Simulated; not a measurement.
The system is CuO.

```
Cu O
1.0
     2.34185   -1.71130    0.00000
    -1.49182   -1.71130   -5.05787
     2.34185    5.13390    0.00000
Cu O
4 4
Direct
  0.32133 0.95658 0.29054
  0.67867 0.04342 0.70946
  0.32256 0.52186 0.68365
  0.67744 0.47814 0.31635
  0.41767 0.70732 0.00990
  0.41393 0.79268 0.65850
  0.22494 0.34817 0.07342
  0.94346 0.15183 0.25818
```

Base run:

* Program: an electronic-structure code
* Functional: PBE
* Potentials or basis: built-in PAW
* Cutoff: 350 eV
* Density cutoff: 1400 eV
* k mesh: 9 × 5 × 5
* Occupations: fermi-dirac, width 0.05 eV
* Spin: no spin polarisation

Its results: band gap on the k mesh none (metal or under the smearing width); pressure 55.9 GPa; largest force 16.277 eV/Å.

Task: After a change of settings the same cell gave: band gap on the k mesh none (metal or under the smearing width); pressure 46.9 GPa; largest force 15.618 eV/Å. Which change was it?
A. cutoff from 350 eV to 600 eV; density cutoff from 1400 eV to 2400 eV
B. functional from PBE to PBEsol; cutoff from 350 eV to 420 eV (not typed: the program's choice for these potentials)
C. cutoff from 350 eV to 420 eV (not typed: the program's choice for these potentials); k mesh from 9 × 5 × 5 to 3 × 2 × 2

Result: B.

PBEsol binds more tightly than PBE, so the same cell stands under less pressure.

Caveats: the pressure on the cell as given is tens of GPa; the run has no spin polarisation; semilocal functionals often make such compounds metallic where correlation or magnetic order opens a gap, which also shifts bond lengths; forces of over 1 eV/Å show positions far from the minimum, so gaps and moduli don't describe the material at rest; the pressure holds a Pulay correction of +7.9 GPa for the finite cutoff (some runs); the cutoff lies under the one recommended for these potentials (some runs); the PAW data sets come from PBE, with cores solved anew for the run's functional, which leaves a small shift of forces and pressure (some runs).

Wall time of the runs with 8 atoms in the input: PBE single point (3 runs), 1.5 to 38 s each; PBEsol band structure, 36 s. They ran on 4 threads of Arm Neoverse V1 or Arm Neoverse V2. Launch command: `dft run input.yaml --threads 4 --pin off --max-ram 11264MiB --backend cpu --events-out ev --progress --plain --runs-dir out`. The times give a sense of scale, and aren't a controlled comparison. The hosts were shared, so the times are rough. The program was a development build.
